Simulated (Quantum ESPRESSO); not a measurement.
# SnP under changes of volume

One of the cells (21.470 Å³/atom); the others are scaled copies at fixed shape and fractional positions:

```
Sn P
1.0
     0.00000    2.77934    2.77934
     2.77934    0.00000    2.77934
     2.77934    2.77934    0.00000
Sn P
1 1
Direct
  0.50000 0.50000 0.50000
  0.00000 0.00000 0.00000
```

The cell comes from a database or a generator and needn't be the stable form of this composition.

- Program: Quantum ESPRESSO 7.5
- Functional: PBE
- Potentials or basis: SSSP 1.3 efficiency PBE
- Cutoff: 816 eV
- Density cutoff: 6531 eV
- k mesh: 8 × 8 × 8
- Occupations: fermi-dirac, width 0.05 eV
- Spin: no spin polarisation

```tsv
volume (Å³/atom)	energy over the lowest point (meV/atom)	pressure (GPa)
20.181	34.77	7.1
20.611	?	?
21.040	7.73	3.1
21.470	1.77	1.4
21.899	0.00	0.0
22.328	1.77	-1.3
22.758	6.72	-2.5
```

Task: What does the run at 20.611 Å³/atom give?

Result: Energy over the lowest point 18.53 meV/atom; pressure 5.0 GPa.

Worked out: A Birch-Murnaghan fit of order 3 (a polynomial in V^(-2/3)) to the other rows has its minimum at 21.89 Å³/atom with B0 = V·E''(V) = 69 GPa and B' = 6.4. It gives 18.47 meV/atom at 20.611 Å³/atom, against the run's 18.53, and -dE/dV = 5.0 GPa, against 5.0.

Energies are extrapolated to zero smearing.

Run times: 7 timed runs behind this (PBE single point; inputs of 2 atoms) took 17 to 21 s of wall time each (median 19 s), on one thread of Intel Xeon 6975P-C (Granite Rapids). Launch command: `OMP_NUM_THREADS=1 pw.x -in pw.in > pw.out`. The hosts were shared, so the times are rough.
